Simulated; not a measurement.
**Ti₃Zn₂O₈: do the settings matter for the field gradients?**

Cell: a computed structure from the Materials Project (it need not be an observed phase).

```xyz
26
Lattice="5.9669 0.0000 0.0000 -2.9834 5.1675 0.0000 0.0000 0.0000 9.5532" Properties=species:S:1:pos:R:3 pbc="T T T"
Ti    4.5108    0.8407    7.1023
Ti    0.0000    1.6814    2.3258
Ti    1.4561    0.8407    7.1023
Ti    1.5273    4.3268    2.3258
Ti   -1.5273    4.3268    2.3258
Ti    2.9834    3.4861    7.1023
Zn    0.0000    3.4450    5.0513
Zn    2.9834    1.7225    0.2747
Zn    0.0000    3.4450    8.7670
Zn    2.9834    1.7225    3.9904
O     0.0000    1.6841    6.1688
O     4.5084    0.8420    1.3922
O     1.4585    0.8420    1.3922
O     1.5250    4.3254    6.1688
O    -1.5250    4.3254    6.1688
O     2.9834    3.4834    1.3922
O     0.0000    4.9807    3.4926
O     1.6534    2.4904    8.2691
O     4.3134    2.4904    8.2691
O    -1.3300    2.6771    3.4926
O     0.0000    0.0000    8.1187
O     0.0000    0.0000    3.3421
O     2.9834    1.7225    6.0458
O     1.3300    2.6771    3.4926
O     2.9834    0.1867    8.2691
O     0.0000    3.4450    1.2693
```

Atoms are numbered from 1 in the order listed; like atoms form one site, named after its first atom.

Reference run. The numbers come from a DFT calculation (PBE, plane waves and PAW, scalar-relativistic, 420 eV cutoff, Γ-centred 5×5×3 k-points, Fermi–Dirac smearing 0.02 eV).

Task: The input is changed as follows: `scf.convergence.dr2_threshold`: not typed → 1e-14; `scf.max_iter`: not typed → 50. What happens to V_zz (10²¹ V/m²) and η?

Result: 

```json
{"site": "Ti", "atom": "1", "V_zz reference": "4.00", "η reference": "0.26", "V_zz changed": "4.00", "η changed": "0.26"}
{"site": "Zn7", "atom": "7", "V_zz reference": "-1.47", "η reference": "0.00", "V_zz changed": "-1.47", "η changed": "0.00"}
{"site": "Zn9", "atom": "9", "V_zz reference": "3.85", "η reference": "0.00", "V_zz changed": "3.85", "η changed": "0.00"}
{"site": "O11", "atom": "11", "V_zz reference": "2.99", "η reference": "0.64", "V_zz changed": "2.99", "η changed": "0.64"}
{"site": "O17", "atom": "17", "V_zz reference": "3.16", "η reference": "0.14", "V_zz changed": "3.16", "η changed": "0.14"}
{"site": "O21", "atom": "21", "V_zz reference": "-0.20", "η reference": "0.00", "V_zz changed": "-0.20", "η changed": "0.00"}
{"site": "O23", "atom": "23", "V_zz reference": "2.26", "η reference": "0.00", "V_zz changed": "2.26", "η changed": "0.00"}
```

All printed values agree. SCF iterations: 9 and 21. The changed input holds an SCF threshold far outside the usual range, which doesn't reach the result here.

Run times: of two timed runs behind this (inputs of 26 atoms), the shorter needed 73 s of wall time and the longer 2 min, on one thread of Arm Neoverse V1. Launch command: `dft run input.yaml --threads 1 --pin off --max-ram 2560MiB --backend cpu --events-out ev --progress --plain --runs-dir out`. The hosts were shared, and the program was a development build.
